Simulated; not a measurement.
Crystal: SrAs2Pd2.

```
Pd Sr As
1.0
    -2.19903    2.19903    5.15455
     2.19903   -2.19903    5.15455
     2.19903    2.19903   -5.15455
Pd Sr As
2 1 2
Direct
  0.25000 0.75000 0.50000
  0.75000 0.25000 0.50000
  0.00000 0.00000 0.00000
  0.37621 0.37621 0.00000
  0.62379 0.62379 0.00000
```

The cell is a database's computed one.

* Program: an electronic-structure code
* Task: relaxation of cell and atoms
* Functional: BLYP
* Potentials or basis: built-in PAW
* Cutoff: 420 eV (not typed: the program's choice for these potentials)
* k mesh: 9 × 9 × 9
* Occupations: fermi-dirac, width 0.05 eV
* Spin: no spin polarisation

At the start: volume 19.94 Å³/atom.

Problem. How do energy, volume and symmetry change on relaxing?

Solution. It ends after 6 steps and the volume is 21.89 Å³/atom (+9.8 %); space group I4/mmm (No. 139, to 0.05 Å).

Step by step:
```csv
step,energy change (eV),largest force (eV/Å),volume (Å³)
1,0.0000,0.1870,99.70
2,-0.2091,0.1534,110.81
3,-0.2154,0.0666,109.59
4,-0.2161,0.0130,109.38
5,-0.2161,0.0005,109.47
6,-0.2182,0.0005,109.47
```

Final structure:
```
Pd Sr As
1.0
    -2.28042    2.28042    5.26286
     2.28042   -2.28042    5.26286
     2.28042    2.28042   -5.26286
Pd Sr As
2 1 2
Direct
  0.25000 0.75000 0.50000
  0.75000 0.25000 0.50000
  0.00000 0.00000 0.00000
  0.37286 0.37286 0.00000
  0.62714 0.62714 0.00000
```

Caveat: the plane-wave basis is chosen anew once the cell has moved, so the energies of steps on either side of that aren't comparable; the PAW data sets come from PBE, with cores solved anew for the run's functional, which leaves a small shift of forces and pressure.

Run time: the BLYP cell relaxation behind this (5 atoms in its input) took 18 s (wall time) on 2 threads of AMD EPYC 9R45 (Zen 5), with a peak memory of 0.72 GiB. Command: `dft run input.yaml --threads 2 --pin off --max-ram 5632MiB --backend cpu --events-out ev --progress --plain --runs-dir out`. The host was shared with other jobs. The program was a development build.
